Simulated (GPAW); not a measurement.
Runs of GPAW 26.7.0 on Ag. The structure is cubic, space group Fm-3m (No. 225). The conventional cell has a = 4.085 Å, b = 4.085 Å, c = 4.085 Å, α = 90.00°, β = 90.00°, γ = 90.00°. Ag (site symmetry m-3m) has 12 Ag at 2.89 Å as nearest neighbours. 

```tsv
task	level	potentials or basis	cell	cutoff (eV)	smearing	eigensolver	maxiter	optimizer	fmax	max steps	other keys	gap on the mesh (eV)	pressure (GPa)	relaxed volume (Å³/atom)
relaxation of cell and atoms	BLYP+D3(BJ)	PAW data sets generated in the run's folder for this functional, pw	relaxed	600	fermi-dirac 0.05 eV	davidson	150	LBFGS	0.02 eV/Å	60	-	none	0.0	16.88
Fermi surface	LDA	PAW data sets generated in the run's folder for this functional, pw	as given	600	fermi-dirac 0.05 eV	-	150	-	-	-	-	none	-7.6	-
single point	LDA	the program's PAW data sets (release 1.2.1) made for this functional, pw	as given	600	gaussian 0.02 eV	-	150	-	-	-	-	none	-7.7	-
single point	RPBE	the program's PAW data sets (release 1.2.1) made for this functional, pw	as given	600	gaussian 0.05 eV	-	150	-	-	-	-	none	(a)	-
relaxation of cell and atoms	BLYP+D4	PAW data sets generated in the run's folder for this functional, pw	relaxed	600	fermi-dirac 0.05 eV	davidson	150	BFGS	0.02 eV/Å	100	-	none	0.0	(b)
phonons	OLYP+D4	PAW data sets generated in the run's folder for this functional, pw	relaxed	510	fermi-dirac 0.05 eV	davidson	50	-	-	-	several, not listed	none	0.0	-
relaxation of cell and atoms	RPBE+D4	the program's PAW data sets (release 1.2.1) made for this functional, pw	relaxed	600	fermi-dirac 0.05 eV	-	150	FIRE	0.02 eV/Å	60	-	none	-0.1	16.88
relaxation of cell and atoms	revPBE+D4	the program's PAW data sets (release 1.2.1) made for this functional, pw	relaxed	600	fermi-dirac 0.05 eV	-	150	BFGS	0.02 eV/Å	100	-	none	0.0	16.83
```

Alike in all rows: no spin polarisation; k mesh 11 × 11 × 11.

Question: Fill in the values left out.

Answer: (a) 8.3; (b) 17.36.

Caveats: pairwise dispersion overbinds metals, which lowers pressure and volume (some runs); the real-space grid changes only in steps as the cell moves (some runs); the cutoff is short for stress and forces, so pressures can be off by a GPa or more (some runs); phonon bands are interpolated from a small supercell (some runs).

A k mesh can miss the band edges, and the runs leave out spin-orbit coupling on Ag.

A gap of «none» marks a metal or a gap under the smearing width.

Runs at the PBE level aren't shown here.

Time and hardware: 8 timed runs behind this took 14 s to 32 min of wall time each (median 42 s), on one thread of Arm Neoverse N1 or Arm Neoverse V1. For example: LDA single point, 14 s; RPBE single point, 14 s; BLYP+D3(BJ) cell relaxation, 40 s; BLYP+D4 cell relaxation, 43 s; revPBE+D4 cell relaxation, 43 s; OLYP+D4 phonon run, 32 min. Each time covers all that its run computed. The hosts were shared with other jobs.
